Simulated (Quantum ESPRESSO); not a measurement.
# HgS (Fm-3m) in Quantum ESPRESSO: notebook

One crystal, HgS, is run at these levels: PBEsol, BP86; tasks: band structure.

Program: Quantum ESPRESSO 7.5. These are calculated values, not measurements. Logs are shortened: lines on timing, memory, paths and dates and some standing lists are left out, and cuts for length are marked.

### Step 1. The structure

It takes space group Fm-3m (No. 225, cubic). Conventional cell: a = 5.582 Å, b = 5.582 Å, c = 5.582 Å, α = 90.00°, β = 90.00°, γ = 90.00°. Around Hg (site symmetry m-3m) lie 6 S at 2.79 Å. S (site symmetry m-3m) is surrounded by 6 Hg at 2.79 Å.

Measurements of this composition are mostly on another form, of space group No. 152.

### Step 2. Band structure, PBEsol, spin-orbit coupling, no magnetisation

pw.in

```
&CONTROL
  calculation = 'scf'
  prefix = 'pwscf'
  outdir = './tmp'
  pseudo_dir = './pseudo'
  tprnfor = .true.
  tstress = .true.
  disk_io = 'low'
/
&SYSTEM
  ibrav = 0
  nat = 2
  ntyp = 2
  ecutwfc = 66
  nbnd = 40
  occupations = 'smearing'
  smearing = 'fd'
  degauss = 0.00367493
  noncolin = .true.
  lspinorb = .true.
/
&ELECTRONS
  conv_thr = 4d-10
  electron_maxstep = 120
  mixing_beta = 0.5
/
ATOMIC_SPECIES
Hg   200.5920 Hg.upf
S     32.0600 S.upf
CELL_PARAMETERS angstrom
   0.0000000000    2.7907650000    2.7907650000
   2.7907650000    0.0000000000    2.7907650000
   2.7907650000    2.7907650000    0.0000000000
ATOMIC_POSITIONS crystal
Hg     0.0000000000    0.0000000000    0.0000000000
S      0.5000000000    0.5000000000    0.5000000000
K_POINTS automatic
8 8 8 0 0 0
```

pp_density.in

```
&INPUTPP
  prefix = 'pwscf'
  outdir = './tmp'
  filplot = 'density.dat'
  plot_num = 0
/
&PLOT
  nfile = 1
  filepp(1) = 'density.dat'
  iflag = 3
  output_format = 6
  fileout = 'density.cube'
/
```

pp_potential.in

```
&INPUTPP
  prefix = 'pwscf'
  outdir = './tmp'
  filplot = 'potential.dat'
  plot_num = 11
/
&PLOT
  nfile = 1
  filepp(1) = 'potential.dat'
  iflag = 3
  output_format = 6
  fileout = 'potential.cube'
/
```

bands.in

```
&CONTROL
  calculation = 'bands'
  prefix = 'pwscf'
  outdir = './tmp'
  pseudo_dir = './pseudo'
  disk_io = 'low'
  verbosity = 'high'
/
&SYSTEM
  ibrav = 0
  nat = 2
  ntyp = 2
  ecutwfc = 66
  nbnd = 40
  occupations = 'smearing'
  smearing = 'fd'
  degauss = 0.00367493
  noncolin = .true.
  lspinorb = .true.
/
&ELECTRONS
  conv_thr = 1d-08
  electron_maxstep = 120
  mixing_beta = 0.5
  diago_full_acc = .true.
/
ATOMIC_SPECIES
Hg   200.5920 Hg.upf
S     32.0600 S.upf
CELL_PARAMETERS angstrom
   0.0000000000    2.7907650000    2.7907650000
   2.7907650000    0.0000000000    2.7907650000
   2.7907650000    2.7907650000    0.0000000000
ATOMIC_POSITIONS crystal
Hg     0.0000000000    0.0000000000    0.0000000000
S      0.5000000000    0.5000000000    0.5000000000
K_POINTS crystal
60
 0.0000000000  0.0000000000  0.0000000000 1
 0.0625000000  0.0000000000  0.0625000000 1
 0.1250000000  0.0000000000  0.1250000000 1
 0.1875000000  0.0000000000  0.1875000000 1
 0.2500000000  0.0000000000  0.2500000000 1
 0.3125000000  0.0000000000  0.3125000000 1
 0.3750000000  0.0000000000  0.3750000000 1
 0.4375000000  0.0000000000  0.4375000000 1
 0.5000000000  0.0000000000  0.5000000000 1
 0.5000000000  0.0625000000  0.5625000000 1
 0.5000000000  0.1250000000  0.6250000000 1
 0.5000000000  0.1875000000  0.6875000000 1
 0.5000000000  0.2500000000  0.7500000000 1
 0.4375000000  0.3125000000  0.7500000000 1
 0.3750000000  0.3750000000  0.7500000000 1
 0.3375000000  0.3375000000  0.6750000000 1
 0.3000000000  0.3000000000  0.6000000000 1
 0.2625000000  0.2625000000  0.5250000000 1
 0.2250000000  0.2250000000  0.4500000000 1
 0.1875000000  0.1875000000  0.3750000000 1
 0.1500000000  0.1500000000  0.3000000000 1
 0.1125000000  0.1125000000  0.2250000000 1
 0.0750000000  0.0750000000  0.1500000000 1
 0.0375000000  0.0375000000  0.0750000000 1
 0.0000000000  0.0000000000  0.0000000000 1
 0.0625000000  0.0625000000  0.0625000000 1
 0.1250000000  0.1250000000  0.1250000000 1
 0.1875000000  0.1875000000  0.1875000000 1
 0.2500000000  0.2500000000  0.2500000000 1
 0.3125000000  0.3125000000  0.3125000000 1
 0.3750000000  0.3750000000  0.3750000000 1
 0.4375000000  0.4375000000  0.4375000000 1
 0.5000000000  0.5000000000  0.5000000000 1
 0.5250000000  0.4500000000  0.5250000000 1
 0.5500000000  0.4000000000  0.5500000000 1
 0.5750000000  0.3500000000  0.5750000000 1
 0.6000000000  0.3000000000  0.6000000000 1
 0.6250000000  0.2500000000  0.6250000000 1
 0.5833333333  0.2500000000  0.6666666667 1
 0.5416666667  0.2500000000  0.7083333333 1
 0.5000000000  0.2500000000  0.7500000000 1
 0.5000000000  0.2857142857  0.7142857143 1
 0.5000000000  0.3214285714  0.6785714286 1
 0.5000000000  0.3571428571  0.6428571429 1
 0.5000000000  0.3928571429  0.6071428571 1
 0.5000000000  0.4285714286  0.5714285714 1
 0.5000000000  0.4642857143  0.5357142857 1
 0.5000000000  0.5000000000  0.5000000000 1
 0.4821428571  0.4821428571  0.5357142857 1
 0.4642857143  0.4642857143  0.5714285714 1
 0.4464285714  0.4464285714  0.6071428571 1
 0.4285714286  0.4285714286  0.6428571429 1
 0.4107142857  0.4107142857  0.6785714286 1
 0.3928571429  0.3928571429  0.7142857143 1
 0.3750000000  0.3750000000  0.7500000000 1
 0.6250000000  0.2500000000  0.6250000000 1
 0.5937500000  0.1875000000  0.5937500000 1
 0.5625000000  0.1250000000  0.5625000000 1
 0.5312500000  0.0625000000  0.5312500000 1
 0.5000000000  0.0000000000  0.5000000000 1
```

Potentials or basis: PseudoDojo 0.4 FR PBEsol standard.

Started as:

```console
$ OMP_NUM_THREADS=1 pw.x -in pw.in > pw.out
$ OMP_NUM_THREADS=1 pp.x -in pp_density.in > pp_density.out
$ OMP_NUM_THREADS=1 pp.x -in pp_potential.in > pp_potential.out
$ OMP_NUM_THREADS=1 pw.x -in bands.in > bands.out
```

pw.out:

```text
This program is part of the open-source Quantum ESPRESSO suite
     for quantum simulation of materials; please cite
         "P. Giannozzi et al., J. Phys.:Condens. Matter 21 395502 (2009);
         "P. Giannozzi et al., J. Phys.:Condens. Matter 29 465901 (2017);
         "P. Giannozzi et al., J. Chem. Phys. 152 154105 (2020);
     in publications or presentations arising from this work. More details at

     Message from routine setup:
     using ibrav=0 with symmetry is DISCOURAGED, use correct ibrav instead

     G-vector sticks info
     --------------------
     sticks:   dense  smooth     PW     G-vecs:    dense   smooth      PW
     Sum        1015    1015    301                21187    21187    3479

     Using Slab Decomposition

     bravais-lattice index     =            0
     lattice parameter (alat)  =       7.4583  a.u.
     unit-cell volume          =     293.3570 (a.u.)^3
     number of atoms/cell      =            2
     number of atomic types    =            2
     number of electrons       =        26.00
     number of Kohn-Sham states=           40
     kinetic-energy cutoff     =      66.0000  Ry
     charge density cutoff     =     264.0000  Ry
     scf convergence threshold =      4.0E-10
     mixing beta               =       0.5000
     number of iterations used =            8  plain     mixing
     Exchange-correlation= PBESOL
                           (   1   4  10   8   0   0   0)
     Non magnetic calculation with spin-orbit

     celldm(1)=   7.458253  celldm(2)=   0.000000  celldm(3)=   0.000000
     celldm(4)=   0.000000  celldm(5)=   0.000000  celldm(6)=   0.000000

     crystal axes: (cart. coord. in units of alat)
               a(1) = (   0.000000   0.707107   0.707107 )
               a(2) = (   0.707107   0.000000   0.707107 )
               a(3) = (   0.707107   0.707107   0.000000 )

     reciprocal axes: (cart. coord. in units 2 pi/alat)
               b(1) = ( -0.707107  0.707107  0.707107 )
               b(2) = (  0.707107 -0.707107  0.707107 )
               b(3) = (  0.707107  0.707107 -0.707107 )

     PseudoPot. # 1 for Hg read from file:
     Hg.upf
     Pseudo is Norm-conserving + core correction, Zval = 20.0
     Generated using ONCVPSP code by D. R. Hamann
     Using radial grid of 1246 points, 12 beta functions with:
                l(1) =   0
                l(2) =   0
                l(3) =   1
                l(4) =   1
                l(5) =   1
                l(6) =   1
                l(7) =   2
                l(8) =   2
                l(9) =   2
               l(10) =   2
               l(11) =   3
[... 29 lines left out ...]

     number of k points=    29  Fermi-Dirac smearing, width (Ry)=  0.0037
                       cart. coord. in units 2pi/alat
        k(    1) = (   0.0000000   0.0000000   0.0000000), wk =   0.0019531
        k(    2) = (   0.0883883   0.0883883  -0.0883883), wk =   0.0156250
        k(    3) = (   0.1767767   0.1767767  -0.1767767), wk =   0.0156250
        k(    4) = (   0.2651650   0.2651650  -0.2651650), wk =   0.0156250
        k(    5) = (  -0.3535534  -0.3535534   0.3535534), wk =   0.0078125
        k(    6) = (   0.1767767   0.0000000   0.0000000), wk =   0.0117188
[... 21 lines left out ...]
        k(   28) = (  -0.7071068   0.1767767  -0.0000000), wk =   0.0234375
        k(   29) = (  -0.7071068   0.3535534   0.0000000), wk =   0.0117188

     Dense  grid:    21187 G-vectors     FFT dimensions: (  40,  40,  40)

     Initial potential from superposition of free atoms

     starting charge      25.9999, renormalised to      26.0000
     Starting wfcs are   28 randomized atomic wfcs +   12 random wfcs

     Self-consistent Calculation

     iteration #  1     ecut=    66.00 Ry     beta= 0.50
     Davidson diagonalization with overlap
     ethr =  1.00E-02,  avg # of iterations =  6.7

     Threshold (ethr) on eigenvalues was too large:
     Diagonalizing with lowered threshold

     Davidson diagonalization with overlap
     ethr =  3.74E-04,  avg # of iterations =  3.8

     total energy              =    -355.59353543 Ry
     estimated scf accuracy    <       0.09717882 Ry
[... 50 lines left out ...]
     iteration #  9     ecut=    66.00 Ry     beta= 0.50
     Davidson diagonalization with overlap
     ethr =  1.17E-11,  avg # of iterations =  2.0

     End of self-consistent calculation

          k = 0.0000 0.0000 0.0000 (  2685 PWs)   bands (ev):

  -103.8826-103.8826 -65.8783 -65.8783 -47.5263 -47.5263 -47.5263 -47.5263
    -3.0226  -3.0226   2.9202   2.9202   2.9202   2.9202   4.6987   4.6987
     4.7028   4.7028   4.7028   4.7028   8.7263   8.7263   8.9640   8.9640
     8.9640   8.9640   9.1747   9.1747  19.2028  19.2028  19.5260  19.5260
    19.5260  19.5260  19.7630  19.7630  20.6913  20.6913  21.6944  21.6944
[... 147 lines left out ...]
  -103.8826-103.8826 -65.8786 -65.8786 -47.5282 -47.5282 -47.5275 -47.5275
    -1.9667  -1.9667   2.8439   2.8439   3.2908   3.2908   4.3411   4.3411
     4.8337   4.8337   5.1198   5.1198   6.1459   6.1459   6.5309   6.5309
     8.6648   8.6648  10.9049  10.9049  16.3231  16.3231  17.8465  17.8465
    18.4790  18.4790  20.4140  20.4140  22.3020  22.3020  24.7787  24.7787

          k =-0.7071 0.0000 0.0000 (  2650 PWs)   bands (ev):

  -103.8826-103.8826 -65.8786 -65.8786 -47.5284 -47.5284 -47.5274 -47.5274
    -2.0937  -2.0937   2.9315   2.9315   3.5002   3.5002   4.6481   4.6481
     5.1228   5.1228   5.5520   5.5520   5.7273   5.7273   7.5302   7.5302
     7.7723   7.7723   8.4405   8.4405  16.7200  16.7200  18.7596  18.7596
    20.0255  20.0255  21.0238  21.0238  23.8802  23.8835  23.8849  24.4482
[... 43 lines left out ...]
  -103.8826-103.8826 -65.8785 -65.8785 -47.5281 -47.5281 -47.5274 -47.5274
    -1.9438  -1.9438   2.7738   2.7738   3.1434   3.1434   4.1626   4.1626
     4.6648   4.6648   5.0284   5.0284   6.0255   6.0255   7.1734   7.1734
     8.7256   8.7256  12.4651  12.4651  15.3262  15.3262  17.1682  17.1682
    17.6346  17.6346  21.4030  21.4030  21.9130  21.9130  24.6815  24.6815

          k =-0.7071 0.1768-0.0000 (  2648 PWs)   bands (ev):

  -103.8826-103.8826 -65.8786 -65.8786 -47.5283 -47.5283 -47.5275 -47.5275
    -2.0212  -2.0212   2.8888   2.8888   3.4090   3.4090   4.4937   4.4937
     4.8877   4.8877   5.4379   5.4379   6.1615   6.1615   6.8128   6.8128
     7.4538   7.4538  10.4108  10.4108  16.7658  16.7658  18.0558  18.0558
    18.6333  18.6333  21.1694  21.1694  23.3893  23.3893  23.8564  23.8564

          k =-0.7071 0.3536 0.0000 (  2656 PWs)   bands (ev):

  -103.8826-103.8826 -65.8786 -65.8786 -47.5281 -47.5281 -47.5277 -47.5277
    -1.9441  -1.9441   2.8150   2.8150   3.3246   3.3246   4.3187   4.3187
     4.7258   4.7258   5.4004   5.4004   6.5348   6.5348   6.8378   6.8378
     6.9749   6.9749  12.2776  12.2776  16.1031  16.1031  17.3926  17.3926
    17.4195  17.4195  22.1326  22.1326  22.6514  22.6514  23.8305  23.8305

     the Fermi energy is    10.1784 ev

!    total energy              =    -355.62623056 Ry
     estimated scf accuracy    <          7.2E-12 Ry
     smearing contrib. (-TS)   =      -0.00064828 Ry
     internal energy E=F+TS    =    -355.62558228 Ry

     The total energy is F=E-TS. E is the sum of the following terms:
     one-electron contribution =    -173.62956780 Ry
     hartree contribution      =      93.55411402 Ry
     xc contribution           =     -61.23183103 Ry
     ewald contribution        =    -214.31829747 Ry

     convergence has been achieved in   9 iterations

     Forces acting on atoms (cartesian axes, Ry/au):

     atom    1 type  1   force =     0.00000000   -0.00000000   -0.00000000
     atom    2 type  2   force =     0.00000000   -0.00000000   -0.00000000

     Total force =     0.000000     Total SCF correction =     0.000000

     Computing stress (Cartesian axis) and pressure

          total   stress  (Ry/bohr**3)                   (kbar)     P=      -55.39
  -0.00037652  -0.00000000  -0.00000000          -55.39       -0.00       -0.00
  -0.00000000  -0.00037652  -0.00000000           -0.00      -55.39       -0.00
  -0.00000000  -0.00000000  -0.00037652           -0.00       -0.00      -55.39

=------------------------------------------------------------------------------=
   JOB DONE.
=------------------------------------------------------------------------------=
```

Run time: 3.6 min. Hardware: 1 thread of Arm Neoverse V2, shared host; peak memory 0.24 GiB.

What came out:

```yaml
Free_energy: -4838.5414 eV
Pressure: -5.5 GPa
Band_gap_on_the_k_mesh: none (metal or under the smearing width)
```

Levels at the corners of the path, in eV from the Fermi level:
```csv
point,band 22,band 23,band 24,band 25,band 26,band 27,band 28,band 29,band 30,band 31
Γ,-1.45,-1.21,-1.21,-1.21,-1.21,-1.00,-1.00,9.02,9.02,9.35
X,-4.45,-2.65,-2.65,-2.41,-2.41,-1.74,-1.74,6.54,6.54,8.58
W,-3.64,-3.34,-3.34,-3.20,-3.20,2.10,2.10,5.92,5.92,7.21
K,-4.03,-3.65,-3.65,-1.51,-1.51,0.73,0.73,6.14,6.14,7.67
Γ,-1.45,-1.21,-1.21,-1.21,-1.21,-1.00,-1.00,9.02,9.02,9.35
L,-4.59,0.06,0.06,0.17,0.17,2.82,2.82,4.66,4.66,5.01
U,-4.03,-3.65,-3.65,-1.51,-1.51,0.73,0.73,6.14,6.14,7.67
W,-3.64,-3.34,-3.34,-3.20,-3.20,2.10,2.10,5.92,5.92,7.21
L,-4.59,0.06,0.06,0.17,0.17,2.82,2.82,4.66,4.66,5.01
K,-4.03,-3.65,-3.65,-1.51,-1.51,0.73,0.73,6.14,6.14,7.67
U,-4.03,-3.65,-3.65,-1.51,-1.51,0.73,0.73,6.14,6.14,7.67
X,-4.45,-2.65,-2.65,-2.41,-2.41,-1.74,-1.74,6.54,6.54,8.58
```

### Step 3. Band structure, BP86

pw.in

```
&CONTROL
  calculation = 'scf'
  prefix = 'pwscf'
  outdir = './tmp'
  pseudo_dir = './pseudo'
  tprnfor = .true.
  tstress = .true.
  disk_io = 'low'
/
&SYSTEM
  ibrav = 0
  A = 3.94673771
  nat = 2
  ntyp = 2
  ecutwfc = 66
  nbnd = 20
  input_dft = 'bp'
  occupations = 'smearing'
  smearing = 'fd'
  degauss = 0.00367493
/
&ELECTRONS
  conv_thr = 4d-10
  electron_maxstep = 120
  mixing_beta = 0.5
/
ATOMIC_SPECIES
Hg   200.5920 Hg.upf
S     32.0600 S.upf
CELL_PARAMETERS alat
   0.0000000000    0.7071067816    0.7071067816
   0.7071067816    0.0000000000    0.7071067816
   0.7071067816    0.7071067816    0.0000000000
ATOMIC_POSITIONS alat
Hg     0.0000000000    0.0000000000    0.0000000000
S      0.7071067816    0.7071067816    0.7071067816
K_POINTS automatic
8 8 8 0 0 0
```

pp_density.in is that of step 2.

pp_potential.in is that of step 2.

pp_elf.in

```
&INPUTPP
  prefix = 'pwscf'
  outdir = './tmp'
  filplot = 'elf.dat'
  plot_num = 8
/
&PLOT
  nfile = 1
  filepp(1) = 'elf.dat'
  iflag = 3
  output_format = 6
  fileout = 'elf.cube'
/
```

bands.in: that of step 2 with these lines changed.

```diff
@@ -10,2 +10,3 @@
   ibrav = 0
+  A = 3.94673771
   nat = 2
@@ -13,3 +14,4 @@
   ecutwfc = 66
-  nbnd = 40
+  nbnd = 20
+  input_dft = 'bp'
   occupations = 'smearing'
@@ -17,4 +19,2 @@
   degauss = 0.00367493
-  noncolin = .true.
-  lspinorb = .true.
 /
@@ -29,9 +29,9 @@
 S     32.0600 S.upf
-CELL_PARAMETERS angstrom
-   0.0000000000    2.7907650000    2.7907650000
-   2.7907650000    0.0000000000    2.7907650000
-   2.7907650000    2.7907650000    0.0000000000
-ATOMIC_POSITIONS crystal
+CELL_PARAMETERS alat
+   0.0000000000    0.7071067816    0.7071067816
+   0.7071067816    0.0000000000    0.7071067816
+   0.7071067816    0.7071067816    0.0000000000
+ATOMIC_POSITIONS alat
 Hg     0.0000000000    0.0000000000    0.0000000000
-S      0.5000000000    0.5000000000    0.5000000000
+S      0.7071067816    0.7071067816    0.7071067816
 K_POINTS crystal
```

Potentials or basis: PseudoDojo 0.4.1 SR PBE standard.

Started as:

```console
$ OMP_NUM_THREADS=1 pw.x -in pw.in > pw.out
$ OMP_NUM_THREADS=1 pp.x -in pp_density.in > pp_density.out
$ OMP_NUM_THREADS=1 pp.x -in pp_potential.in > pp_potential.out
$ OMP_NUM_THREADS=1 pp.x -in pp_elf.in > pp_elf.out
$ OMP_NUM_THREADS=1 pw.x -in bands.in > bands.out
```

Wall time 48 s (1 thread of Arm Neoverse V2, shared host); peak memory 0.1 GiB.

Results (log left out):

```
Free energy            : -4838.9174 eV
Pressure               : -0.1 GPa
Band gap on the k mesh : none (metal or under the smearing width)
```

Levels at the corners of the path, in eV from the Fermi level:
| point | band 11 | band 12 | band 13 | band 14 | band 15 | band 16 |
| --- | --- | --- | --- | --- | --- | --- |
| Γ | -1.24 | -1.24 | -1.24 | -0.94 | 9.59 | 9.59 |
| X | -4.30 | -2.44 | -2.44 | -1.71 | 6.77 | 8.97 |
| W | -3.62 | -3.21 | -3.21 | 2.10 | 6.29 | 7.38 |
| K | -4.06 | -3.58 | -1.47 | 0.78 | 6.40 | 8.00 |
| Γ | -1.24 | -1.24 | -1.24 | -0.94 | 9.59 | 9.59 |
| L | -4.85 | 0.11 | 0.11 | 3.20 | 4.64 | 5.59 |
| U | -4.06 | -3.58 | -1.47 | 0.78 | 6.40 | 8.00 |
| W | -3.62 | -3.21 | -3.21 | 2.10 | 6.29 | 7.38 |
| L | -4.85 | 0.11 | 0.11 | 3.20 | 4.64 | 5.59 |
| K | -4.06 | -3.58 | -1.47 | 0.78 | 6.40 | 8.00 |
| U | -4.06 | -3.58 | -1.47 | 0.78 | 6.40 | 8.00 |
| X | -4.30 | -2.44 | -2.44 | -1.71 | 6.77 | 8.97 |

Caveat: the potentials were made for another functional, which shifts forces and pressure; spin-orbit coupling is left out, which moves the levels of the heavy elements.
